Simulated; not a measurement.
ZrO₂: Seebeck coefficient and carrier response

Method: DFT PBE, scalar-relativistic, plane waves, PAW. Cutoff 420 eV, 6×6×6 k-points (Γ-centred), Gaussian smearing of 0.02 eV. No spin polarisation.

Relaxed structure:
```
Zr O
1.0
     3.62103    0.00000    0.00000
     0.00000    3.62103    0.00000
     0.00000    0.00000    5.28282
Zr O
2 4
Direct
  0.00000 0.00000 0.00000
  0.50000 0.50000 0.50000
  0.00000 0.50000 0.19278
  0.00000 0.50000 0.69278
  0.50000 0.00000 0.30722
  0.50000 0.00000 0.80722
```

Constant relaxation time and rigid bands. The levels are interpolated over the whole zone and filled by a Fermi function at the stated temperature, with the chemical potential set by the electron count. The Kohn–Sham gap on the mesh is 4.06 eV and isn't corrected.

**Question.** Give the Seebeck coefficient (μV/K; xx, yy, zz) and the conductivity masses (m_e; principal values, sorted) at 900 K against doping (cm⁻³).

**Answer.**
```tsv
doping	S	m*
n 1e18	-672 -672 -659	0.86 0.86 3.20
n 1e19	-475 -475 -462	0.86 0.86 3.21
n 1e20	-286 -286 -271	0.89 0.89 3.34
n 1e21	-162 -162 -134	1.14 1.14 4.67
p 1e18	917 917 890	1.50 3.65 3.65
p 1e19	719 719 692	1.50 3.65 3.65
p 1e20	520 520 493	1.50 3.65 3.65
p 1e21	323 323 297	1.54 3.66 3.66
```

**Question.** At 10¹⁸ cm⁻³, which carrier is lighter?

**Answer.** Electrons, 1.13 against 2.46 m_e (harmonic means of the principal values).

This form isn't the usual stable structure of the compound.

Cost: 1 run of about 3.1 core-minutes, on AMD EPYC 9R45 (Zen 5) (shared hosts).